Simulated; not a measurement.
## ScGa3 under changes of volume

One of the cells (17.167 Å³/atom); the others are scaled copies at fixed shape and fractional positions:

```
Ga Sc
1.0
     4.09500    0.00000    0.00000
     0.00000    4.09500    0.00000
     0.00000    0.00000    4.09500
Ga Sc
3 1
Cartesian
  2.0475 2.0475 0.0000
  2.0475 0.0000 2.0475
  0.0000 2.0475 2.0475
  0.0000 0.0000 0.0000
```

| Item | Value |
| --- | --- |
| Program | unnamed code |
| Functional | PBEsol |
| Potentials or basis | built-in PAW |
| Cutoff | 420 eV (not typed: the program's choice for these potentials) |
| k mesh | 7 × 7 × 7 |
| Occupations | fermi-dirac, width 0.05 eV |
| Spin | no spin polarisation |

```csv
volume (Å³/atom),energy over the lowest point (meV/atom),pressure (GPa)
16.137,2.24,2.1
16.481,0.00,0.3
16.824,1.38,-1.3
17.167,5.77,-2.6
17.511,12.72,-3.8
17.854,?,?
18.197,33.36,-5.9
```

**Question.** What does the run at 17.854 Å³/atom give?

**Answer.** Energy over the lowest point 21.96 meV/atom; pressure -4.9 GPa.

Worked out: A Birch-Murnaghan fit of order 3 (a polynomial in V^(-2/3)) to the other rows has its minimum at 16.52 Å³/atom with B0 = V·E''(V) = 77 GPa and B' = 5.7. It gives 22.06 meV/atom at 17.854 Å³/atom, against the run's 21.96, and -dE/dV = -4.8 GPa, against -4.9.

Energies are extrapolated to zero smearing.

Caveats: the PAW data sets come from PBE, with cores solved anew for the run's functional, which leaves a small shift of forces and pressure.

Timing: 7 timed runs behind this (PBEsol single point; inputs of 4 atoms) needed 1.1 to 1.5 s of wall time each (median 1.1 s), on 2 threads of Intel Xeon Platinum 8488C (Sapphire Rapids). Launch command: `dft run input.yaml --threads 2 --pin off --max-ram 5632MiB --backend cpu --events-out ev --progress --plain --runs-dir out`. The hosts were shared with other jobs. The program was a development build.
